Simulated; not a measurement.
The system is ZrPRu.

```
Ru Zr P
1.0
     6.45438    0.00000    0.00000
    -3.22719    5.58966    0.00000
     0.00000    0.00000    3.80105
Ru Zr P
3 3 3
Direct
  0.00000 0.24439 0.50000
  0.24439 0.00000 0.50000
  0.75561 0.75561 0.50000
  0.00000 0.58407 0.00000
  0.58407 0.00000 0.00000
  0.41593 0.41593 0.00000
  0.00000 0.00000 0.00000
  0.33333 0.66667 0.50000
  0.66667 0.33333 0.50000
```

The cell is a database's computed one.

```yaml
Program: an electronic-structure code
Task: relaxation of cell and atoms
Functional: PBEsol
Potentials_or_basis: built-in PAW
Cutoff: "420 eV (not typed: the program's choice for these potentials)"
k_mesh: 5 × 5 × 7
Occupations: fermi-dirac, width 0.05 eV
Spin: no spin polarisation
Hubbard_terms: Ru d U = 1 eV, Zr d U = 1 eV
```

At the start: volume 15.24 Å³/atom.

**Question.** Where does the relaxation end?

**Answer.** It ends after 6 steps and the volume is 14.96 Å³/atom (-1.8 %); space group P-62m (No. 189, to 0.05 Å).

Step by step:
| step | energy change (eV) | largest force (eV/Å) | volume (Å³) |
| --- | --- | --- | --- |
| 1 | 0.0000 | 0.0365 | 137.13 |
| 2 | -0.0072 | 0.0463 | 132.47 |
| 3 | -0.0324 | 0.0596 | 134.71 |
| 4 | -0.0326 | 0.0110 | 134.65 |
| 5 | -0.0326 | 0.0020 | 134.65 |
| 6 | -0.0320 | 0.0020 | 134.65 |

Final structure:
```yaml
crystal:
  lattice:
    - [6.40958, 0.00000, 0.00000]
    - [-3.20479, 5.55086, 0.00000]
    - [0.00000, 0.00000, 3.78452]
  atoms:
    - { symbol: Ru, position: [0.00000, 0.24495, 0.50000] }
    - { symbol: Ru, position: [0.24495, 0.00000, 0.50000] }
    - { symbol: Ru, position: [0.75505, 0.75505, 0.50000] }
    - { symbol: Zr, position: [0.00000, 0.58344, 0.00000] }
    - { symbol: Zr, position: [0.58344, 0.00000, 0.00000] }
    - { symbol: Zr, position: [0.41656, 0.41656, 0.00000] }
    - { symbol: P, position: [0.00000, 0.00000, 0.00000] }
    - { symbol: P, position: [0.33333, 0.66667, 0.50000] }
    - { symbol: P, position: [0.66667, 0.33333, 0.50000] }
```

Caveat: the plane-wave basis is chosen anew once the cell has moved, so the energies of steps on either side of that aren't comparable; U without spin polarisation on a metal has little footing; the PAW data sets come from PBE, with cores solved anew for the run's functional, which leaves a small shift of forces and pressure; the U is typed as a test and isn't derived for this compound.

The PBEsol+U cell relaxation behind this (9 atoms in its input) took 29 s of wall time on 4 threads of Arm Neoverse V2, with a peak memory of 0.66 GiB. Command: `dft run input.yaml --threads 4 --pin off --max-ram 11264MiB --backend cpu --events-out ev --progress --plain --runs-dir out`. The host was shared, so the time is rough. The program was a development build.
